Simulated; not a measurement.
Take a crystal in which C has been replaced by Si on all its sites, with the cell rescaled by a rough guess (in some cases also distorted within its space group) and nothing relaxed:

```
Hf Si
1.0
     3.62193    0.00000    0.00000
    -1.81097    3.13669    0.00000
     0.00000    0.00000    5.80618
Hf Si
2 2
Direct
  0.66667 0.33333 0.75000
  0.33333 0.66667 0.25000
  0.00000 0.00000 0.00000
  0.00000 0.00000 0.50000
```

The calculation used DFT PBE, scalar-relativistic, plane waves, PAW.

Settings: cutoff 420 eV, Γ-centred mesh 15×15×8 on the computed 4-atom cell, Gaussian smearing of 0.10 eV; no spin polarisation.

**Question.** Will this cell want to expand or contract, and how hard?

**Answer.** The pressure is 23.7 GPa (positive in compression), so the cell would expand.

**Question.** Is it a metal on this mesh?

**Answer.** Yes, a band crosses the Fermi level.

**Question.** What is its energy against the elements in their standard states?

**Answer.** -0.359 eV/atom at this unrelaxed geometry, with the elements in the same functional.

Spin-orbit coupling is left out, which matters for the bands of heavy elements.

Cost: 3 timed runs behind this (inputs of 2 to 4 atoms) needed 1.4 to 16 s of wall time each, on one thread (processor not recorded). Of these: PBE single point, 13 s. The program was a development build.
